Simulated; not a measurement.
Crystal: Sr2HN.

```
CELL_PARAMETERS angstrom
1.90675 1.10086 6.30226
-1.90675 1.10086 6.30226
0.00000 -2.20172 6.30226
ATOMIC_POSITIONS crystal
Sr 0.23874 0.23874 0.23874
Sr 0.76126 0.76126 0.76126
N 0.50000 0.50000 0.50000
H 0.00000 0.00000 0.00000
```

The cell comes from a database or a generator and needn't be the stable form of this composition.

* Program: an electronic-structure code
* Task: single point
* Functional: PBE
* Potentials or basis: built-in PAW
* Cutoff: 420 eV (not typed: the program's choice for these potentials)
* k mesh: 8 × 8 × 8
* Occupations: fermi-dirac, width 0.05 eV
* Spin: no spin polarisation

On this cell: pressure 0.4 GPa; largest force 0.019 eV/Å; band gap on the k mesh 1.82 eV, direct.

The same run follows on a disturbed copy (atoms moved at random, drawn with an rms of 0.05 Å):

```
Sr N H
1.0
     1.90675    1.10086    6.30226
    -1.90675    1.10086    6.30226
     0.00000   -2.20172    6.30226
Sr N H
2 1 1
Direct
  0.23345 0.22548 0.25255
  0.76060 0.75964 0.76152
  0.49623 0.49465 0.51462
  0.98746 0.00917 0.99535
```

Question: What changes?

Answer: The energy moves by +4.9 meV/atom; pressure 0.7 GPa; largest force 0.449 eV/Å; band gap on the k mesh 1.81 eV, indirect (least direct gap 1.82 eV).

Forces on the atoms (eV/Å):
```
Sr  -0.041  0.073  0.295
Sr   0.010 -0.082  0.020
N   -0.003  0.044 -0.447
H    0.034 -0.035  0.132
```

Stress tensor (GPa, compression positive):
```
 0.55 -0.01 -0.12
-0.01  0.57  0.34
-0.12  0.34  0.95
```

A k mesh can miss the band edges.

Time and hardware: of two timed runs behind this (PBE single point; inputs of 4 atoms), the shorter took 3.4 s of wall time and the longer 17 s, on 2 threads of Intel Xeon at 2.7 GHz. Launch command: `dft run input.yaml --threads 2 --pin off --max-ram 5120MiB --backend cpu --events-out ev --progress --plain --runs-dir out`. The hosts were shared, so the times are rough. The program was a development build.
